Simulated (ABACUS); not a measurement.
Crystal: Sn2Pt.

```
Pt Sn
1.0
     0.00000    3.21250    3.21250
     3.21250    0.00000    3.21250
     3.21250    3.21250    0.00000
Pt Sn
1 2
Cartesian
  0.0000 0.0000 0.0000
  4.8187 4.8187 4.8187
  1.6062 1.6062 1.6062
```

```yaml
Program: ABACUS 3.10.1
Task: single point
Functional: PBE
Potentials_or_basis: PseudoDojo NC SR 0.4.1 PBE standard
Cutoff: 1143 eV
Density_cutoff: 4572 eV
Basis: plane waves
k_mesh: 7 × 7 × 7
Occupations: fermi-dirac, width 0.05 eV
Spin: no spin polarisation
```

On this cell: pressure 6.8 GPa; largest force zero by symmetry; band gap on the k mesh none (metal or under the smearing width).

The same run follows on a disturbed copy (atoms moved at random, drawn with an rms of 0.05 Å):

```xyz
3
Lattice="0.0000 3.2125 3.2125 3.2125 0.0000 3.2125 3.2125 3.2125 0.0000" Properties=species:S:1:pos:R:3 pbc="T T T"
Pt   -0.0325   -0.0126    0.0057
Sn    4.8271    4.8358    4.7942
Sn    1.6101    1.6344    1.5697
```

Q: What changes?

A: The energy (extrapolated to zero smearing) moves by +5.8 meV/atom; pressure 6.9 GPa; largest force 0.526 eV/Å; band gap on the k mesh none (metal or under the smearing width).

Forces on the atoms (eV/Å):
```
Pt   0.324  0.289 -0.297
Sn  -0.166 -0.069  0.070
Sn  -0.158 -0.220  0.227
```

Stress tensor (GPa, compression positive):
```
 6.91  0.34 -0.33
 0.34  6.92 -0.03
-0.33 -0.03  6.91
```

Run times: of two timed runs behind this (PBE single point; inputs of 3 atoms), the shorter took 27 s of wall time and the longer 3.2 min, on 4 MPI ranks of Intel Xeon Platinum 8259CL (Skylake/Cascade Lake). Launch command: `OMP_NUM_THREADS=1 mpirun -np 4 abacus > log`. The hosts were shared with other jobs, which can slow a run.
